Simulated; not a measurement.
Crystal: Ga.

```
CELL_PARAMETERS angstrom
1.38300 -4.02650 0.00000
1.38300 4.02650 0.00000
-0.11745 0.00000 3.32993
ATOMIC_POSITIONS crystal
Ga 0.13100 0.86900 0.75000
Ga 0.86900 0.13100 0.25000
```

This isn't the form of Ga at room conditions, which is orthorhombic.

Base run:

- Program: an electronic-structure code
- Functional: r2SCAN
- Potentials or basis: all-electron LAPW, scalar-relativistic
- Cutoff: 256 eV
- Density cutoff: 1023 eV
- Basis error allowed: 0.001 eV/atom
- k mesh: 10 × 10 × 8
- Occupations: fermi-dirac, width 0.05 eV
- Spin: no spin polarisation

Its results: pressure -1.4 GPa; largest force 0.215 eV/Å.

Task: After a change of settings the same cell gave: pressure -3.9 GPa; largest force 0.179 eV/Å. Which change was it?
A. functional from r2SCAN to LDA
B. functional from r2SCAN to PBEsol; potentials or basis from all-electron LAPW, scalar-relativistic to all-electron LAPW, non-relativistic
C. functional from r2SCAN to PBEsol; k mesh from 10 × 10 × 8 to 7 × 7 × 6
D. functional from r2SCAN to PBEsol; potentials or basis from all-electron LAPW, scalar-relativistic to all-electron LAPW, inner shells corrected to Dirac's equation

Result: A.

Not every run made on this cell is shown here.

Wall-clock times with 2 atoms in the input: LDA band structure, 47 s; r2SCAN band structure, 56 s; PBEsol band structure (6 runs), 18 s to 1.8 min each. They ran on one thread of Arm Neoverse V2 or Intel Xeon at 2.5 GHz (Skylake/Cascade Lake). Each time covers all that its run computed. The hosts were shared, and the program was a development build.
